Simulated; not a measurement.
# Kick test of a cell of Mo3Ir

It was relaxed at this level from a Materials Project cell.

Level of theory: DFT PBE, scalar-relativistic, plane waves, PAW. Cutoff 420 eV; k points 8×8×8 on the computed 8-atom cell (Γ-centred); Gaussian smearing, width 0.10 eV; no spin polarisation.

The cell below (8 atoms, space group Pm-3n (No. 223)) is relaxed within its symmetry.

```
CELL_PARAMETERS angstrom
4.98971 0.00000 0.00000
0.00000 4.98971 0.00000
0.00000 0.00000 4.98971
ATOMIC_POSITIONS crystal
Mo 0.50000 0.25000 0.00000
Mo 0.50000 0.75000 0.00000
Mo 0.25000 0.00000 0.50000
Mo 0.75000 0.00000 0.50000
Mo 0.00000 0.50000 0.25000
Mo 0.00000 0.50000 0.75000
Ir 0.50000 0.50000 0.50000
Ir 0.00000 0.00000 0.00000
```

For the test it was strained at random (σ = 1.5 % a component), the atoms were moved at random (σ = 0.10 Å), and all was relaxed again on a coarse 4×4×4 mesh (in the run’s order of axes) with 0.20 eV smearing, with no symmetry imposed.

Spin–orbit coupling, which can matter for Ir, is left out.

Q: Is the structure stable against such a distortion?

A: It returns, within 1 meV/atom of the unmoved cell on that mesh and with the same symmetry when read at 0.1 Å (P-1 at 0.01 Å, so small strains and shifts remain). So it is stable against the distortions that fit this cell and that this random move excites. Modes that don't fit the cell aren't tested.

Wall time of the runs with 8 atoms in the input, where recorded: PBE single point, 3.6 s; PBE cell relaxation (2 runs), 75 s to 1.7 min each. They ran on one thread of Intel Xeon Platinum 8488C (Sapphire Rapids). Each time covers all that its run computed. The hosts were shared with other jobs. The program was a development build.
